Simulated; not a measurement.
ScRe2: predicting SCF behaviour

The cell (12 atoms) is ScRe2 in the coordinates of a database entry, unrelaxed (space group P6_3/mmc). Forces or pressure are large there, so the entry is far from the computed equilibrium and may be faulty or of a sample under other conditions. Source: COD entry 1522214, which need not be the ambient phase.

```
CELL_PARAMETERS angstrom
5.27100 0.00000 0.00000
-2.63550 4.56482 0.00000
0.00000 0.00000 8.59200
ATOMIC_POSITIONS crystal
Re 0.00000 0.00000 0.00000
Re 0.00000 0.00000 0.50000
Sc 0.33333 0.66667 0.06300
Sc 0.66667 0.33333 0.56300
Sc 0.33333 0.66667 0.43700
Sc 0.66667 0.33333 0.93700
Re 0.83300 0.66600 0.25000
Re 0.16700 0.83300 0.75000
Re 0.33400 0.16700 0.25000
Re 0.16700 0.33400 0.75000
Re 0.83300 0.16700 0.25000
Re 0.66600 0.83300 0.75000
```

Numbers behind element symbols give the atom's place in this list.

Method: DFT, PBE, PAW, plane waves, scalar-relativistic.

```
Plane-wave cutoff : 420 eV
k-point mesh      : 5×5×3 (Γ-centred)
Occupations       : Fermi–Dirac smearing, 0.1 eV
Spin              : off
```

The starting density is a sum of atomic densities corrected by a trained network, so it is already close to self-consistency.

Default run: converged in 7 iterations, with no gap on the k-mesh. The search for lower states is off, and runs that name a mixer don't switch to direct minimisation.

Question: What happens with linear mixing, β 0.05, no preconditioner (limit 70 iterations)?

Answer: Not converged after 70 iterations. The residual is still falling at the end, but too slowly: by 4.8 decades in 70 iterations (from 3.3e-01 to 5.4e-06 eV); the run has run out of iterations.

Question: Change to Broyden, β 0.5, history 8, no preconditioner (limit 70 iterations). Does it converge, and to what?

Answer: Converged in 8 iterations: the same free energy.

Question: What happens with Fermi–Dirac width 0.0005 eV, no switch to direct minimisation (limit 70 iterations)?

Answer: Converged in 7 iterations: free energy shifted by +13.5 meV/atom, zero-width estimate shifted by +2.1 meV/atom, forces change by up to 0.120 eV/Å, pressure 2.1 GPa against 2.2.

Cost: 4 timed runs behind this (inputs of 12 atoms; 1 unconverged or failed) lasted 6.8 to 29 s of wall time each, on 2 threads of Arm Neoverse V1. Launch command: `dft run input.yaml --threads 2 --pin off --max-ram 5120MiB --backend cpu --events-out ev --progress --plain --runs-dir out`. The hosts were shared, so the times are rough. The program was a development build.
